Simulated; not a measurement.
# AlWO4: one candidate structure, part 3 of 3

Aim: relax AlWO4 from this start, structure reported for this formula (C2/m, No. 12), and see where it ends.

DFT PBE, scalar-relativistic, plane waves, PAW. The steps go on from the part before.

### Step 4. Full relaxation

input.yaml reads:

```yaml
crystal:
  lattice:
    - [4.6007254042, -2.8824488118, 0.0]
    - [4.6007254042, 2.8824488118, 0.0]
    - [-0.1916782131, 0.0, 4.5996233161]
  atoms:
    - { symbol: Al, position: [0.2604217617, 0.2604217617, 0.4890497505] }
    - { symbol: Al, position: [0.7395782383, 0.7395782383, 0.5109502495] }
    - { symbol: W, position: [0.2283033005, 0.7716966995, 0.0] }
    - { symbol: W, position: [0.7716966995, 0.2283033005, 0.0] }
    - { symbol: O, position: [0.9041526539, 0.396421033, 0.3017172218] }
    - { symbol: O, position: [0.603578967, 0.0958473461, 0.6982827782] }
    - { symbol: O, position: [0.0958473461, 0.603578967, 0.6982827782] }
    - { symbol: O, position: [0.396421033, 0.9041526539, 0.3017172218] }
    - { symbol: O, position: [0.1142288602, 0.1142288602, 0.7783588981] }
    - { symbol: O, position: [0.8857711398, 0.8857711398, 0.2216411019] }
    - { symbol: O, position: [0.4026587663, 0.4026587663, 0.1994010672] }
    - { symbol: O, position: [0.5973412337, 0.5973412337, 0.8005989328] }
basis:
  ecutwfc: 420
kpoints:
  mp_grid: { grid: [6, 6, 6] }
hamiltonian:
  xc: pbe
scf:
  occupations: { method: gaussian, width: 0.02 }
output:
  forces: true
  stress: true
  eigenvalues: true
relax:
  adjacent_minimum: "off"
  f_tol: 0.01
  max_steps: 80
  cell: { stress_tol: 0.05 }
```

Command:

```
dft run input.yaml --threads 1 --pin off --max-ram 2560MiB --backend cpu --events-out ev --progress --plain --runs-dir out
```

The log of the run, cut to the lines that bear on the results:

```text
Warning: RAYON_NUM_THREADS=1 ignored (pool sized by the plan → 1); use --threads N
[...]
Pseudopotentials: kind: paw
Pseudopotential: Al, paw, valence charge 3, recommended cutoff 420 eV (normal), Al.paw
Pseudopotential: W, paw, valence charge 14, recommended cutoff 420 eV (normal), W.paw
Pseudopotential: O, paw, valence charge 6, recommended cutoff 420 eV (normal), O.paw
Functional definition: PBE
[...]
Crystal: 12 atoms, lattice volume = 121.994 Å³
[...]
    - { symbol: O, position: [0.603578967, 0.09584734609999998, 0.6982827781999998] }
    - { symbol: O, position: [0.09584734609999998, 0.603578967, 0.6982827781999998] }
    - { symbol: O, position: [0.39642103299999987, 0.9041526538999999, 0.30171722179999994] }
    - { symbol: O, position: [0.11422886020000002, 0.11422886020000002, 0.7783588980999999] }
    - { symbol: O, position: [0.8857711398, 0.8857711398, 0.2216411019] }
    - { symbol: O, position: [0.4026587663, 0.4026587663, 0.19940106719999998] }
    - { symbol: O, position: [0.5973412337, 0.5973412337, 0.8005989327999999] }
```

Run time: 65 s. Hardware: 1 thread of Arm Neoverse V2, shared host; peak memory 0.59 GiB.

The steps of the relaxation:

```csv
step,E - E(step 1) (eV/cell),largest force component (eV/Å),pressure (GPa),volume (Å³)
1,0.0000,0.0066,0.02,121.99
2,0.0000,0.0065,0.02,121.99
```

Step 1 is the start. Step 2 repeats the geometry before it on a plane-wave basis chosen anew for that cell, so its energy need not be comparable with the rows above.

Lengths and angles in the start's conventional setting:

|  | before | after | change |
| --- | --- | --- | --- |
| a (Å) | 9.201 | 9.201 | 0.0 % |
| b (Å) | 5.765 | 5.765 | 0.0 % |
| c (Å) | 4.604 | 4.604 | 0.0 % |
| volume (Å³/atom) | 10.17 | 10.17 | 0.0 % |
| shortest distance (Å) | 1.907 | 1.907 | 0.0 % |
| space group (0.01 Å) | C2/m | C2/m | same |

Forces and stress were held to the start's 4 operations: a distortion of lower symmetry was not tested.

### Step 5. Changing settings: occupations.method tetrahedron, width left out

input.yaml, as its differences from that of step 4:

```diff
@@ -25,11 +25,6 @@
 scf:
-  occupations: { method: gaussian, width: 0.02 }
+  occupations: { method: tetrahedron }
 output:
   forces: true
+  eigenvalues: true
   stress: true
-  eigenvalues: true
-relax:
-  adjacent_minimum: "off"
-  f_tol: 0.01
-  max_steps: 80
-  cell: { stress_tol: 0.05 }
```

Command:

```
dft run input.yaml --threads 1 --pin off --max-ram 2560MiB --backend cpu --events-out ev --progress --plain --runs-dir out
```

The log of the run:

```text
Warning: output.forces, output.stress, relax.cell or npt_langevin: where a Kohn–Sham band that disperses or a degenerate level is filled in part under the method tetrahedron, the forces or the stress that this run publishes need not agree with its energy (scf.occupations.method in the input reference, under Limitations); prefer a smearing scheme for the forces or the stress
Warning: RAYON_NUM_THREADS=1 ignored (pool sized by the plan → 1); use --threads N
[... 10 set-up lines as earlier in the session ...]
Crystal: 12 atoms, lattice volume = 121.994 Å³
Basis set: ecut = 420 eV, 2385 PW (Γ), exchange–correlation on 80×80×64 points (8 copies of the dense FFT grid, shifted against one another)
Bands: 53, of which v1, the nominal top of the filled ones, is band 41 counted from 1 (40 counted from 0)
[... 1 set-up line as earlier in the session ...]
Space group: C2/m (ITA 12), of the structure as read, at distance tolerance 5.0e-5 Å
k-points: 68 of 216
[... 10 set-up lines as earlier in the session ...]
SCF iter   1: F=—  HF=-26393.848730 eV  |F-HF|=—  |Δ(HF+E_count)|=         —  Δρ=3.53e-3  dr2=3.87e-3  ethr=1.77e-3  ⟨swp⟩=6.9  Hψ=14687  notcnv=0  defer=117
preconditioner: auto → Resta (q_TF=auto, 2.554 Å⁻¹)  ε∞=5.4  [insulator: Δε(μ)=1.112 eV  Ē_g=13.047 eV  n_scr=26 (ndim 8)  ℏωp=27.3 eV  f_vac=0.000  ε∞_Penn≈5.4]
SCF iter   2: F=—  HF=-26393.853104 eV  |F-HF|=—  |Δ(HF+E_count)|=   4.37e-3  Δρ=1.96e-3  dr2=1.17e-3  ethr=4.72e-6  ⟨swp⟩=2.1  Hψ=7245  notcnv=0  defer=465
SCF iter   3: F=—  HF=-26393.854849 eV  |F-HF|=—  |Δ(HF+E_count)|=   1.74e-3  Δρ=7.93e-4  dr2=4.38e-4  ethr=1.43e-6  ⟨swp⟩=2.0  Hψ=5364  notcnv=0  defer=465
SCF iter   4: F=—  HF=-26393.854921 eV  |F-HF|=—  |Δ(HF+E_count)|=   7.21e-5  Δρ=8.47e-5  dr2=5.46e-6  ethr=5.35e-7  ⟨swp⟩=2.0  Hψ=5568  notcnv=0  defer=465
SCF iter   5: F=—  HF=-26393.854914 eV  |F-HF|=—  |Δ(HF+E_count)|=   7.15e-6  Δρ=3.36e-5  dr2=1.10e-6  ethr=6.65e-9  ⟨swp⟩=2.0  Hψ=5679  notcnv=0  defer=465
SCF iter   6: F=—  HF=-26393.854915 eV  |F-HF|=—  |Δ(HF+E_count)|=   1.20e-6  Δρ=2.93e-5  dr2=9.18e-7  ethr=1.34e-9  ⟨swp⟩=2.4  Hψ=5781  notcnv=0  defer=465
SCF iter   7: F=-26393.854915 eV  HF=-26393.854915 eV  |F-HF|=1.39e-8  |Δ(HF+E_count)|=   1.44e-7  Δρ=5.71e-6  dr2=3.25e-8  ethr=1.22e-10  ⟨swp⟩=7.9  Hψ=17981  notcnv=0
SCF 1 converged in 7 iterations: F = -26393.854915 eV  dr2 = 3.25e-8
SCF converged after 7 iterations
Stability not checked: this state was not tested for a lower state beside it, because cold or Methfessel-Paxton smearing, or corrected tetrahedra, fill the levels in a way that the test cannot read (fill_not_monotonic; see scf.lower_state_search)
Free energy (F): -26393.854915 eV
Harris-Foulkes:  -26393.854915 eV  (|F-HF|=1.39e-8)
Internal energy: -26393.854915 eV  (E = F + TS)
E sigma→0 (E₀):  -26393.854915 eV
Fermi energy:    10.586904 eV
--- Per-component energies (eV) ---
  E_band       = -409.259773
  E_kinetic    = 2358.958606
  E_local      = -4916.155985  (includes V_loc(G=0)·N_el)
  E_nonlocal   = 397.996438
  E_hartree    = 1791.372342
  E_xc         = -1204.698703
  E_vxc        = -1290.263867  (∫ρ·V_xc dr)
  E_paw        = -19324.158838  (= ΣΔE_a)
  E_vpaw       = -542.557876  (= ΣTr[D̂ρ^β])
  E_aug_tail   = 0.019642  (compensation charges beyond the density's cutoff)
  E_ewald      = -5497.188416
  E_smearing   = -0.000000  (= −TS)
  E_closure    = 0.000000  (closes the sum)
  Σ components = -26393.854915   (vs F -26393.854915, Δ=0.00e0)
--- Forces (eV/Å), atoms counted from 1 ---
  atom   1  Al    -0.00022167     0.00000000    -0.00037710
  atom   2  Al     0.00022167     0.00000000     0.00037710
  atom   3  W      0.00000000     0.00660749     0.00000000
  atom   4  W      0.00000000    -0.00660749     0.00000000
  atom   5  O      0.00179413     0.00081871     0.00145285
  atom   6  O     -0.00179413     0.00081871    -0.00145285
  atom   7  O     -0.00179413    -0.00081871    -0.00145285
  atom   8  O      0.00179413    -0.00081871     0.00145285
  atom   9  O     -0.00189020     0.00000000     0.00207268
  atom  10  O      0.00189020     0.00000000    -0.00207268
  atom  11  O     -0.00119920     0.00000000     0.00014392
  atom  12  O      0.00119920     0.00000000    -0.00014392
  max |Σ_I F_I| component: 6.51e-19 eV/Å
--- Stress (GPa, compression-positive) ---
        0.025939       0.000000      -0.001131
        0.000000       0.009125       0.000000
       -0.001131       0.000000       0.030012
  P = ⅓ Tr σ = 0.0217 GPa (0.217 kbar)
--- Band table (eV; the first three rows and the last of 68) ---
  k-point 0: bands = ["-64.4247", "-64.3691", "-29.0614", "-28.9697", "-28.8885", "-28.5113", "-28.3506", "-28.2121", "-9.5464", "-8.2520", "-7.8197", "-7.6822", "-7.5506", "-7.2941", "-7.2919", "-7.2522", "2.1424", "2.7062", "3.9260", "4.0724", "4.1006", "4.7853", "4.9682", "5.1231", "5.2855", "5.4143", "5.8035", "6.0653", "6.8277", "6.8435", "6.8782", "7.1278", "7.2051", "7.5902", "8.2626", "8.4754", "8.5529", "8.9338", "8.9412", "9.6643", "10.3014", "11.9524", "12.4265", "13.1789", "13.3970", "14.4644", "15.6444", "16.9267", "16.9300", "17.3099", "18.4785", "18.6333", "20.3007"]
  k-point 1: bands = ["-64.4247", "-64.3691", "-29.0613", "-28.9700", "-28.8887", "-28.5116", "-28.3508", "-28.2120", "-9.4339", "-8.2649", "-7.9050", "-7.8900", "-7.4574", "-7.3118", "-7.2833", "-7.1661", "2.4112", "2.7762", "3.8296", "3.9197", "4.1841", "4.2935", "4.3415", "5.1382", "5.3795", "5.9730", "5.9993", "6.4666", "6.6789", "6.7734", "6.8643", "7.3014", "7.4283", "7.6965", "8.3221", "8.4469", "8.4606", "8.5724", "8.8640", "9.5293", "10.3852", "11.9128", "12.4411", "13.1529", "13.4333", "14.4691", "15.9485", "16.8764", "16.9465", "17.4786", "18.3638", "18.6968", "19.8677"]
  k-point 2: bands = ["-64.4247", "-64.3691", "-29.0611", "-28.9706", "-28.8892", "-28.5122", "-28.3512", "-28.2120", "-9.1180", "-8.3412", "-8.0659", "-8.0499", "-7.8033", "-7.2699", "-7.0723", "-7.0298", "2.9137", "2.9619", "3.3588", "3.6335", "3.7381", "4.4073", "4.7764", "4.9818", "5.3003", "5.6269", "5.7671", "6.7983", "6.9100", "7.1449", "7.2852", "7.3803", "7.5563", "7.6555", "8.1217", "8.2675", "8.4379", "8.7616", "8.8088", "9.1772", "10.4927", "11.8052", "12.4465", "13.1010", "13.4482", "14.4713", "16.5549", "16.7876", "16.9947", "17.8356", "18.0827", "18.7204", "19.2449"]
  k-point 67: bands = ["-64.4246", "-64.3691", "-29.0614", "-28.9720", "-28.8886", "-28.5136", "-28.3506", "-28.2119", "-8.9350", "-8.3117", "-8.2646", "-7.6803", "-7.5523", "-7.4227", "-7.4086", "-7.2925", "2.1491", "2.6874", "3.9194", "4.1416", "4.8698", "4.9180", "5.1375", "5.2829", "5.3346", "5.8154", "6.0594", "6.3764", "6.6963", "6.8138", "7.0718", "7.1753", "7.4327", "7.5162", "7.9127", "8.0082", "8.0588", "8.0633", "8.4344", "8.4595", "10.5043", "11.9615", "12.4132", "13.2360", "14.0971", "14.5015", "15.4465", "16.9110", "16.9800", "18.4831", "18.7783", "19.8333", "20.7313"]
```

Run time: 28 s. Hardware: 1 thread of Arm Neoverse V2, shared host; peak memory 0.56 GiB.

| run | ending | energy change | pressure (GPa) | gap (eV) | force (eV/Å) | cycles | time |
| --- | --- | --- | --- | --- | --- | --- | --- |
| step 4 | converged | 0 | 0.0 | 1.11 | 0.01 | - | 65 s |
| variant | converged | 0.0 meV/atom (σ→0) | 0.0 | 1.11 | 0.01 | 7 | 28 s |

The changed input (smearing) leaves the energy the same to the digits printed.

### Step 6. Results

This closing draws on all 3 parts. Changes of volume or cell count from the first structure of part 1.

Formation energies count from the elements, computed with the same settings in runs not shown here.

```
                          quantity                                                                      value
               cell (conventional)  a = 9.201 Å, b = 5.765 Å, c = 4.604 Å, α = 90.00°, β = 92.39°, γ = 90.00°
                       space group                                                              C2/m (No. 12)
                            volume                                                              10.17 Å³/atom
                   gap on the mesh                                                                    1.11 eV
formation energy from the elements                                                             -2.454 eV/atom
```

The space group stayed C2/m, and from the first guess the volume went from 9.78 to 10.17 Å³/atom. With -2.45 eV/atom it lies under the elements, which doesn't yet make it stable against other compounds of them. Spin-orbit coupling is left out, which matters for the bands of W.

The gaps are Kohn-Sham values of a semilocal functional, not quasiparticle or optical gaps. Such gaps usually fall short of the measured ones.
